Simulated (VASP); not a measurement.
Here is a VASP 6.6.1 calculation.

File INCAR:

```
  PREC = Accurate
  ENCUT = 600
  EDIFF = 1E-6
  ISMEAR = -1
  SIGMA = 0.05
  LREAL = F
  LASPH = T
  NELM = 60
  ALGO = Normal
  ISIF = 3
  LWAVE = F
  LCHARG = F
  GGA = RP
  IVDW = 11
  IBRION = 2
  NSW = 60
  EDIFFG = -0.01
```

The input KPOINTS:

```
Automatic mesh
0
Gamma
  8 8 4
```

POSCAR

```
GaAs
1.0
    3.9935904432      0.0000000000      0.0000000000
   -1.9967952216      3.4585507761      0.0000000000
    0.0000000000      0.0000000000      6.5861091900
As Ga
2 2
Direct
    0.6666666667      0.3333333333      0.8740159000
    0.3333333333      0.6666666667      0.3740159000
    0.6666666667      0.3333333333      0.4999841000
    0.3333333333      0.6666666667      0.9999841000
```

Potentials or basis: VASP PAW PBE potentials, release 64 (As, Ga_d).

Command:

```sh
$ cat potpaw_PBE.64/As/POTCAR potpaw_PBE.64/Ga_d/POTCAR > POTCAR
$ mpirun -np 1 vasp_std > vasp.out
```

Q: Estimate the relaxed cell.

A: a = 4.033 Å, b = 4.033 Å, c = 6.649 Å, α = 90.00°, β = 90.00°, γ = 120.00°.

Q: What does it give for the band gap on the k mesh?

A: 0.38 eV, direct.

Q: Estimate the dispersion energy per atom.

A: -0.341 eV.

Q: Estimate the space group after relaxing (to 0.05 Å).

A: P6_3mc (No. 186).

Final structure:
```
CELL_PARAMETERS angstrom
4.03307 0.00000 0.00000
-2.01654 3.49274 0.00000
0.00000 0.00000 6.64854
ATOMIC_POSITIONS crystal
As 0.66667 0.33333 0.87386
As 0.33333 0.66667 0.37386
Ga 0.66667 0.33333 0.50014
Ga 0.33333 0.66667 0.00014
```

 A hybrid or GW would open this gap; RPBE tends to underestimate it.

Run time: the RPBE+D3 cell relaxation behind this (4 atoms in its input) took 1.9 min on one MPI rank of Intel Xeon Platinum 8488C (Sapphire Rapids). The host was shared with other jobs, which can slow a run.
